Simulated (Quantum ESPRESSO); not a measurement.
**AlP: zone-centre phonons and dielectric response under several settings**

```
P Al
1.0
     0.00000    2.72550    2.72550
     2.72550    0.00000    2.72550
     2.72550    2.72550    0.00000
P Al
1 1
Cartesian
  4.0882 4.0882 4.0882
  0.0000 0.0000 0.0000
```

All runs used Quantum ESPRESSO 7.5; k mesh 6 × 6 × 6, shifted; relaxed cell; no spin polarisation; occupations smeared at first, fixed for the response.

| level | potentials | cutoff (eV) | volume (Å³/atom) | lowest optical mode without the field (cm⁻¹) | highest mode with the field (cm⁻¹) | ε∞ (mean) | ε0 (mean) | Born charge of atom 1 (e) |
| --- | --- | --- | --- | --- | --- | --- | --- | --- |
| PBEsol | PseudoDojo 0.4.1 SR PBEsol standard | 599 | 20.45 | 436 | 489 | 8.31 | 10.5 | -2.21 |
| PBE | PseudoDojo 0.5 SR PBE stringent | 599 | 20.87 | 428 | 483 | 8.13 | 10.3 | -2.23 |
| LDA | PseudoDojo 0.4.1 SR LDA stringent | 653 | ? | ? | ? | ? | ? | ? |

What stands in the row left open?

Volume 19.97 Å³/atom; lowest optical mode without the field 441 cm⁻¹; highest mode with the field 494 cm⁻¹; ε∞ 8.32; ε0 10.5; Born charge of atom 1 -2.20 e.

Wall times: PBEsol phonon run, 52 s; PBE phonon run, 55 s; LDA phonon run, 59 s. They ran on one thread of Arm Neoverse V2. This isn't a like-for-like benchmark. The hosts were shared with other jobs.
